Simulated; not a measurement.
# HgS: properties at the relaxed cell

The task here is to estimate one member of a computed series from the others.

Computed with an electronic-structure code (DFT PBE+D3(BJ), scalar-relativistic, plane waves, PAW, unless a step's input says otherwise).

1 further run of the same task is left out (set aside as unsound or not needed).

## The starting structure

Symmetry: Fm-3m, No. 225, cubic system. Conventional cell: a = 5.489 Å, b = 5.489 Å, c = 5.489 Å, α = 90.00°, β = 90.00°, γ = 90.00°. Hg (site symmetry m-3m) is surrounded by 6 S at 2.74 Å. Around S (site symmetry m-3m) lie 6 Hg at 2.74 Å.

As a file:

```cif
data_structure
_symmetry_space_group_name_H-M 'P 1'
_symmetry_Int_Tables_number 1
_cell_length_a 3.8815
_cell_length_b 3.8815
_cell_length_c 3.8815
_cell_angle_alpha 60.000
_cell_angle_beta 60.000
_cell_angle_gamma 60.000
_cell_volume 41.35
loop_
_atom_site_label
_atom_site_type_symbol
_atom_site_fract_x
_atom_site_fract_y
_atom_site_fract_z
_atom_site_occupancy
Hg1 Hg 0.00000 0.00000 0.00000 1
S1 S 0.50000 0.50000 0.50000 1
```

It goes back to an entry of the Materials Project, which need not be the stable form.

It is the result of an earlier relaxation at this level (volume 20.68 Å³/atom; gap on the mesh: none (metal)).

Set-up of the first run:

Contents of input.yaml:

```yaml
crystal:
  lattice:
    - [0.0, 2.744665377, 2.744665377]
    - [2.744665377, 0.0, 2.744665377]
    - [2.744665377, 2.744665377, 0.0]
  atoms:
    - { symbol: Hg, position: [0.0, 0.0, 0.0] }
    - { symbol: S, position: [0.5, 0.5, 0.5] }
basis:
  ecutwfc: 420
kpoints:
  mp_grid: { grid: [14, 14, 14] }
  band_path:
    path:
      - [[0.0, 0.0, 0.0], [0.5, 0.0, 0.5], [0.625, 0.25, 0.625]]
      - [[0.375, 0.375, 0.75], [0.0, 0.0, 0.0], [0.5, 0.5, 0.5], [0.5, 0.25, 0.75], [0.5, 0.0, 0.5]]
    npoints: 14
hamiltonian:
  xc: pbe
  dispersion: d3bj
scf:
  occupations: { method: gaussian, width: 0.1 }
  n_extra_bands: 6
output:
  forces: true
  stress: true
  eigenvalues: true
  populations: true
  dos: { projected: true, de: 0.02, nscf_kmesh: { grid: [21, 21, 21] } }
  bader: true
```

Launch:

```
dft run input.yaml --threads 1 --pin off --max-ram 2560MiB --backend cpu --events-out ev --progress --plain --runs-dir out
```

Among the steps run: Static run: bands, density of states and charges; The cell under PBEsol; Relaxing with LDA; The cell under PBE.

One of the session's tables, all rows but one given; the rest of the session is left out.

It belongs to the step «One structure, several functionals». 

```
functional  a (Å)  b (Å)  c (Å)  volume (Å³/atom)
PBE+D3(BJ)  3.882  3.882  3.882             20.68
    PBEsol  3.856  3.856  3.856             20.27
       LDA  3.817  3.817  3.817             19.66
       PBE      ?      ?      ?                 ?
```

Estimate the missing values for PBE.

The run gave: a (Å): 3.937; b (Å): 3.937; c (Å): 3.937; volume (Å³/atom): 21.57. In the column «a (Å)» it is the highest.

Wall times with 2 atoms in the input, where recorded: PBEsol cell relaxation, 17 s; LDA cell relaxation, 21 s; PBE cell relaxation, 22 s; PBE+D3(BJ) cell relaxation, 23 s; PBE+D3(BJ) single point, 23 s; PBE+D3(BJ) single point with spin-orbit coupling, 42 s. They ran on one thread of Arm Neoverse V1. This isn't a like-for-like benchmark. The hosts were shared with other jobs. The program was a development build.
